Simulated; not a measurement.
# TePtSe (P3m1): notebook

One crystal, TePtSe, is run at these levels: PBEsol; tasks: band structure.

Program: an electronic-structure code. These are calculated values, not measurements. Logs are shortened: lines on timing, memory, paths and dates and some standing lists are left out, and cuts for length are marked.

### Step 1. Starting point

It takes space group P3m1 (No. 156, trigonal). Conventional cell: a = 3.908 Å, b = 3.908 Å, c = 5.342 Å, α = 90.00°, β = 90.00°, γ = 120.00°. Around Pt (site symmetry 3m) lie 3 Se at 2.59 Å and 3 Te at 2.65 Å. Te (site symmetry 3m) is surrounded by 3 Pt at 2.65 Å. Around Se (site symmetry 3m) lie 3 Pt at 2.59 Å.

The cell comes from a database or a generator and needn't be the stable form of this composition.

### Step 2. Band structure, PBEsol

Contents of input.yaml:

```yaml
crystal:
  lattice:
    - [3.9076674072, 0.0, 0.0]
    - [-1.9538337036, 3.3841392442, 0.0]
    - [0.0, 0.0, 5.34241448]
  atoms:
    - { symbol: Pt, position: [0.3333333333, 0.6666666667, 0.99248566] }
    - { symbol: Te, position: [0.0, 0.0, 0.25261467] }
    - { symbol: Se, position: [0.6666666667, 0.3333333333, 0.75489867] }
kpoints:
  mp_grid: { grid: [8, 8, 5] }
  band_path:
    path:
      - [0.0, 0.0, 0.0]
      - [0.5, 0.0, 0.0]
      - [0.3333333333, 0.3333333333, 0.0]
      - [0.0, 0.0, 0.0]
      - [0.0, 0.0, 0.5]
      - [0.5, 0.0, 0.5]
      - [0.3333333333, 0.3333333333, 0.5]
      - [0.0, 0.0, 0.5]
    npoints: 10
scf:
  occupations: { method: fermi_dirac, width: 0.05 }
hamiltonian:
  xc: pbesol
  pseudopotentials: { kind: all_electron, lapw: { basis_error: 0.002 } }
output:
  forces: true
  stress: true
  eigenvalues: true
```

Potentials or basis: all-electron LAPW, scalar-relativistic.

Launch:

```sh
dft run input.yaml --threads 2 --pin off --max-ram 8192MiB --backend cpu --events-out ev --progress --plain --runs-dir out
```

What it wrote:

```text
Warning: RAYON_NUM_THREADS=2 ignored (pool sized by the plan → 2); use --threads N
LAPW: plane waves up to 8.461 Å⁻¹, error target 2.0e-3 eV per atom; small_component_spin mean_spin; Se in spheres of 1.251 Å, 24 of its electrons in bands, Dirac shells []; Te in spheres of 1.312 Å, 24 of its electrons in bands, Dirac shells []; Pt in spheres of 1.338 Å, 42 of its electrons in bands, Dirac shells [] (how accurate: hamiltonian.pseudopotentials.lapw.basis_error, Limitations)
Engine: dft, aarch64-unknown-linux-gnu
Pseudopotentials: kind: all_electron
Pseudopotential: Pt, LAPW, valence charge 42, lapw/all_electron/scalar/gaussian/Pt, Koelling and Harmon's equation, gaussian nucleus
Pseudopotential: Te, LAPW, valence charge 24, lapw/all_electron/scalar/gaussian/Te, Koelling and Harmon's equation, gaussian nucleus
Pseudopotential: Se, LAPW, valence charge 24, lapw/all_electron/scalar/gaussian/Se, Koelling and Harmon's equation, gaussian nucleus
Functional definition: PBEsol
  exchange = pbesol_x
  correlation = pbesol_c
Crystal: 3 atoms, lattice volume = 70.649 Å³
Basis set: ecut = 272.7321379620254 eV, 723 PW (Γ), exchange–correlation at level 2
Bands: 54, of which v1, the nominal top of the filled ones, is band 45 counted from 1 (44 counted from 0)
Symmetry: 6 space group operations
Space group: P3m1 (ITA 156), of the structure as read, at distance tolerance 4.1e-5 Å
k-points: 40 of 320 (time reversal used)
Non-local potential: Pt, projectors of the file, none
Non-local potential: Te, projectors of the file, none
Non-local potential: Se, projectors of the file, none
Initial density: superposition of atomic densities (chi_scale 0.1, normalization cell, long waves kept (reshape's long-wave potential 0.06 eV rms))
Initial wavefunctions: plane waves of lowest kinetic energy (no species holds an atomic orbital)
Functional: x = pbesol(κ = 0.804, μ = 0.12345679012345678), c = pbesol(β = 0.046)
iter 1 solved again at ethr=1.08e-3 eV; its pass at ethr=1.00e-1 eV (dr2=9.72e-1 eV) is discarded
SCF iter   1: F=—  HF=-751706.680924 eV  |F-HF|=—  |Δ(HF+E_count)|=         —  Δρ=3.26e-2  dr2=9.73e-1  ethr=1.08e-3  ⟨swp⟩=2.1  Hψ=13568  notcnv=0
preconditioner: auto → Kerker (q_TF=auto, 2.841 Å⁻¹)  [metal: Δε(μ)=0.094 eV  Ē_g=11.460 eV  σ=0.050 eV  W_gap=0.43  n_scr=22 (ndim 8)  ℏωp=20.7 eV  f_vac=0.135  D(μ)=0.40/eV (n_scr^D=0)]
SCF iter   2: F=—  HF=-751706.471711 eV  |F-HF|=—  |Δ(HF+E_count)|=   2.09e-1  Δρ=2.30e-2  dr2=1.00e0  ethr=1.08e-3  ⟨swp⟩=2.9  Hψ=6639  notcnv=0
preconditioner: auto → LDOS  [insulator: Δε(μ)=0.147 eV  Ē_g=11.889 eV  σ=0.050 eV  W_gap=0.60  n_scr=22 (ndim 8)  ℏωp=20.7 eV  f_vac=0.140  D(μ)=0.81/eV (n_scr^D=2)  ε∞_Penn≈4.0  β→1.0]
iter 3 solved again at ethr=1.62e-5 eV; its pass at ethr=1.08e-3 eV (dr2=1.45e-2 eV) is discarded
SCF iter   3: F=—  HF=-751706.060160 eV  |F-HF|=—  |Δ(HF+E_count)|=   4.12e-1  Δρ=5.08e-3  dr2=1.45e-2  ethr=1.62e-5  ⟨swp⟩=2.0  Hψ=10733  notcnv=0
SCF iter   4: F=—  HF=-751706.058977 eV  |F-HF|=—  |Δ(HF+E_count)|=         —  Δρ=9.88e-4  dr2=1.20e-3  ethr=1.61e-5  ⟨swp⟩=2.0  Hψ=6196  notcnv=0
the basis was enlarged: its passes take 448.6 KiB over the memory plan, 2 of 2 planned eigensolver slots
SCF iter   5: F=—  HF=-751706.057014 eV  |F-HF|=—  |Δ(HF+E_count)|=   1.96e-3  Δρ=3.98e-4  dr2=1.30e-4  ethr=1.34e-6  ⟨swp⟩=2.0  Hψ=6195  notcnv=0
SCF iter   6: F=—  HF=-751706.057011 eV  |F-HF|=—  |Δ(HF+E_count)|=   2.81e-6  Δρ=1.01e-4  dr2=8.21e-6  ethr=1.45e-7  ⟨swp⟩=2.0  Hψ=6195  notcnv=0
SCF iter   7: F=—  HF=-751706.057014 eV  |F-HF|=—  |Δ(HF+E_count)|=   2.84e-6  Δρ=3.30e-5  dr2=1.02e-6  ethr=9.12e-9  ⟨swp⟩=2.9  Hψ=6277  notcnv=0
SCF iter   8: F=-751706.057014 eV  HF=-751706.057014 eV  |F-HF|=1.82e-8  |Δ(HF+E_count)|=   1.33e-7  Δρ=9.36e-6  dr2=7.41e-8  ethr=1.14e-9  ⟨swp⟩=2.9  Hψ=6272  notcnv=0
SCF 1 converged in 8 iterations: F = -751706.057014 eV  dr2 = 7.41e-8
NSCF: frozen V_eff on 71 k-points
SCF converged after 8 iterations
Free energy (F): -751706.057014 eV
Harris-Foulkes:  -751706.057014 eV  (|F-HF|=1.82e-8)
Internal energy: -751706.049859 eV  (E = F + TS)
E sigma→0 (E₀):  -751706.053437 eV
Entropy (-TS):   -0.007156 eV (-2.385 meV/atom)
Fermi energy:    14.774024 eV
--- Per-component energies (eV) ---
  E_band       = -6438.826786
  E_kinetic    = 831473.577820
  E_xc         = -16615.015712
  E_electrostatic = -1566564.611967  (all electrons and nuclei)
  E_smearing   = -0.007156  (= −TS)
  E_closure    = 0.000000  (closes the sum)
  E_atoms      = -751690.581646  (free atoms, spherical and without spin; not in F)
  Σ components = -751706.057014   (vs F -751706.057014, Δ=0.00e0)
  Basis errors (estimates in eV, not in F): energy 7.5e-4 per atom: plane waves 6.7e-4 (3.8e-4 summed), levels above the bands 8.6e-80, relativity 4.6e-8, radial functions 8.1e-5, core shells 3.2e-7; eigenvalues (radial functions only) 2.4e-6; not estimated: angular momenta, meshes, grids; target (lapw.basis_error) 2.0e-3; muffin-tin radii Se 1.251 Å, Te 1.312 Å, Pt 1.338 Å
--- Forces (eV/Å), atoms counted from 1 ---
  atom   1  Pt    -0.00000000    -0.00000000    -0.10106870
  atom   2  Te     0.00000000    -0.00000000    -0.00672311
  atom   3  Se     0.00000000     0.00000000     0.10789705
  max |Σ_I F_I| component: 1.05e-4 eV/Å
--- Stress (GPa, compression-positive) ---
       -2.087894       0.000000       0.000000
        0.000000      -2.087894      -0.000000
       -0.000000      -0.000000      -3.030014
  P = ⅓ Tr σ = -2.4019 GPa (-24.019 kbar)
--- Band table (eV; the first three rows and the last of 40) ---
  k-point 0: bands = ["-289.0975", "-289.0975", "-289.0036", "-289.0036", "-288.9981", "-193.4686", "-145.1705", "-133.1347", "-133.1305", "-133.1305", "-95.2788", "-95.2788", "-95.2651", "-84.4466", "-53.0339", "-53.0258", "-53.0258", "-52.9847", "-52.9685", "-52.9685", "-52.9054", "-38.6498", "-38.6498", "-38.5829", "-33.5584", "-33.5584", "-33.5580", "-33.5546", "-33.5546", "-22.7261", "-22.7261", "-22.7099", "-22.7099", "-22.7038", "0.1476", "3.0640", "8.1372", "8.9671", "8.9671", "11.0533", "11.0533", "12.2163", "14.0436", "14.0436", "15.4904", "16.2290", "16.2290", "17.7543", "19.1052", "21.3375", "21.3375", "24.4481", "25.3531", "25.3531"]
  k-point 1: bands = ["-289.0975", "-289.0975", "-289.0036", "-289.0036", "-288.9981", "-193.4686", "-145.1705", "-133.1347", "-133.1305", "-133.1305", "-95.2788", "-95.2788", "-95.2651", "-84.4466", "-53.0339", "-53.0258", "-53.0258", "-52.9847", "-52.9685", "-52.9685", "-52.9054", "-38.6498", "-38.6498", "-38.5829", "-33.5584", "-33.5584", "-33.5580", "-33.5546", "-33.5546", "-22.7261", "-22.7261", "-22.7099", "-22.7099", "-22.7038", "0.2666", "2.7398", "8.6492", "8.9846", "8.9846", "11.0453", "11.0453", "12.2124", "13.8862", "13.8862", "14.6072", "16.4955", "16.4955", "18.2178", "19.6994", "21.1710", "21.1710", "24.0359", "24.4351", "24.4351"]
  k-point 2: bands = ["-289.0975", "-289.0975", "-289.0036", "-289.0036", "-288.9981", "-193.4686", "-145.1705", "-133.1347", "-133.1305", "-133.1305", "-95.2788", "-95.2788", "-95.2651", "-84.4466", "-53.0339", "-53.0258", "-53.0258", "-52.9847", "-52.9685", "-52.9685", "-52.9054", "-38.6498", "-38.6498", "-38.5829", "-33.5584", "-33.5584", "-33.5580", "-33.5546", "-33.5546", "-22.7261", "-22.7261", "-22.7098", "-22.7098", "-22.7038", "0.5216", "2.2040", "9.0133", "9.0133", "9.6233", "11.0334", "11.0334", "12.1481", "13.3883", "13.6690", "13.6690", "16.9298", "16.9298", "18.9656", "20.5426", "20.8349", "20.8349", "22.8730", "23.1621", "23.7126"]
  k-point 39: bands = ["-289.0975", "-289.0975", "-289.0036", "-289.0036", "-288.9981", "-193.4686", "-145.1705", "-133.1347", "-133.1305", "-133.1305", "-95.2788", "-95.2788", "-95.2651", "-84.4466", "-53.0339", "-53.0258", "-53.0258", "-52.9847", "-52.9685", "-52.9685", "-52.9054", "-38.6539", "-38.6526", "-38.5826", "-33.5587", "-33.5583", "-33.5579", "-33.5546", "-33.5544", "-22.7245", "-22.7228", "-22.7106", "-22.7096", "-22.7007", "1.4665", "3.0606", "8.3354", "8.9291", "9.3752", "10.3347", "10.6538", "11.1905", "11.4659", "12.2918", "12.5581", "16.0344", "16.8011", "19.7478", "21.2875", "21.6972", "22.3690", "23.3976", "24.2729", "24.8343"]
```

bands.tsv:

```text
[... 85 lines left out ...]
```

Run time: 45 s. Hardware: 2 threads of Arm Neoverse V2, shared host; peak memory 0.49 GiB.

What came out:

```
Free energy             : -751706.0570 eV
Pressure                : -2.4 GPa
Largest force           : 0.108 eV/Å
Band gap along the path : none (metal or under the smearing width)
```

Forces in eV/Å, atoms in the order of the input:
```
Pt   0.000  0.000 -0.101
Te   0.000  0.000 -0.007
Se   0.000  0.000  0.108
```

Levels at the corners of the path, in eV from the Fermi level:
| point | band 42 | band 43 | band 44 | band 45 | band 46 | band 47 | band 48 | band 49 |
| --- | --- | --- | --- | --- | --- | --- | --- | --- |
| Γ | -2.56 | -0.73 | -0.73 | 0.72 | 1.45 | 1.45 | 2.98 | 4.33 |
| M | -3.36 | -3.19 | -3.14 | -2.83 | 0.43 | 2.25 | 4.06 | 5.39 |
| K | -3.57 | -2.38 | -1.78 | -1.77 | -0.40 | 0.18 | 3.27 | 7.00 |
| Γ | -2.56 | -0.73 | -0.73 | 0.72 | 1.45 | 1.45 | 2.98 | 4.33 |
| A | -2.67 | -1.60 | -1.14 | -1.14 | 2.23 | 2.23 | 4.36 | 5.90 |
| L | -3.33 | -3.10 | -2.51 | -1.13 | 0.89 | 1.35 | 3.85 | 4.43 |
| H | -3.92 | -3.38 | -2.50 | -2.40 | 1.60 | 2.24 | 5.55 | 6.15 |
| A | -2.67 | -1.60 | -1.14 | -1.14 | 2.23 | 2.23 | 4.36 | 5.90 |

Caveat: spin-orbit coupling is left out, which moves the levels of the heavy elements.

### Step 3. Band structure, PBEsol

Edit input.yaml of step 2 so:

```diff
@@ -26,3 +26,6 @@
   xc: pbesol
-  pseudopotentials: { kind: all_electron, lapw: { basis_error: 0.002 } }
+  pseudopotentials:
+    kind: all_electron
+    lapw: { basis_error: 0.002 }
+    relativity: none
 output:
```

Potentials or basis: all-electron LAPW, non-relativistic.

Launch:

```sh
dft run input.yaml --threads 2 --pin off --max-ram 8192MiB --backend cpu --events-out ev --progress --plain --runs-dir out
```

What it wrote:

```text
Warning: RAYON_NUM_THREADS=2 ignored (pool sized by the plan → 2); use --threads N
LAPW: plane waves up to 8.454 Å⁻¹, error target 2.0e-3 eV per atom; Se in spheres of 1.251 Å, 24 of its electrons in bands, Dirac shells []; Te in spheres of 1.312 Å, 24 of its electrons in bands, Dirac shells []; Pt in spheres of 1.338 Å, 42 of its electrons in bands, Dirac shells [] (how accurate: hamiltonian.pseudopotentials.lapw.basis_error, Limitations)
[... 64 lines left out ...]
  k-point 2: bands = ["-292.4359", "-292.4359", "-292.3523", "-292.3523", "-292.3455", "-185.8013", "-132.6145", "-131.2129", "-131.1788", "-131.1788", "-92.3960", "-92.3900", "-92.3900", "-64.0996", "-64.0898", "-64.0898", "-64.0587", "-64.0397", "-64.0397", "-63.9868", "-61.8121", "-34.5126", "-34.5073", "-34.5073", "-34.4819", "-34.4819", "-32.8240", "-32.8240", "-32.7482", "-24.4551", "-24.4551", "-24.4496", "-24.4462", "-24.4462", "1.5442", "3.4725", "8.8319", "8.8319", "9.6875", "10.6822", "10.6822", "12.4707", "14.0170", "14.0170", "14.1803", "16.9680", "16.9680", "19.4941", "21.3702", "21.3702", "21.6595", "23.2458", "23.6908", "23.6908"]
  k-point 39: bands = ["-292.4359", "-292.4359", "-292.3523", "-292.3523", "-292.3455", "-185.8013", "-132.6145", "-131.2129", "-131.1788", "-131.1788", "-92.3960", "-92.3901", "-92.3901", "-64.0996", "-64.0898", "-64.0898", "-64.0587", "-64.0397", "-64.0397", "-63.9868", "-61.8116", "-34.5121", "-34.5080", "-34.5064", "-34.4811", "-34.4807", "-32.8353", "-32.8299", "-32.7462", "-24.4552", "-24.4546", "-24.4475", "-24.4449", "-24.4438", "2.3037", "4.3680", "8.7353", "9.0602", "10.1698", "10.3834", "10.6282", "11.0087", "11.4788", "12.2190", "12.5724", "16.1212", "16.8965", "20.9065", "21.9608", "22.2949", "22.7319", "23.7764", "24.6219", "25.0273"]
```

Run time: 44 s. Hardware: 2 threads of Arm Neoverse V2, shared host; peak memory 0.49 GiB.

What came out:

- Free energy: -716792.2656 eV
- Pressure: 5.7 GPa
- Largest force: 1.199 eV/Å
- Band gap along the path: none (metal or under the smearing width)

Forces on the atoms (eV/Å):
```
Pt   0.000  0.000 -0.357
Te   0.000  0.000  1.199
Se   0.000  0.000 -0.842
```

Levels at the corners of the path, in eV from the Fermi level:
```csv
point,band 41,band 42,band 43,band 44,band 45,band 46,band 47,band 48,band 49,band 50
Γ,-4.25,-2.57,-0.54,-0.54,0.83,1.34,1.34,3.41,6.05,6.81
M,-3.86,-3.52,-3.26,-2.96,-2.49,0.43,2.13,4.61,5.87,6.59
K,-4.51,-4.00,-2.12,-1.90,-1.77,-0.61,0.09,4.51,7.49,7.92
Γ,-4.25,-2.57,-0.54,-0.54,0.83,1.34,1.34,3.41,6.05,6.81
A,-4.26,-2.45,-0.96,-0.96,-0.95,2.09,2.09,4.77,6.37,6.37
L,-3.89,-3.80,-3.19,-2.28,-0.87,0.74,1.44,4.50,5.10,6.74
H,-4.31,-4.02,-3.57,-2.80,-2.73,1.50,2.16,6.35,6.73,7.50
A,-4.26,-2.45,-0.96,-0.96,-0.95,2.09,2.09,4.77,6.37,6.37
```

Caveat: relativity is left out, which matters for the heavier elements; spin-orbit coupling is left out, which moves the levels of the heavy elements; forces of over 1 eV/Å show positions far from the minimum, so gaps and moduli don't describe the material at rest.
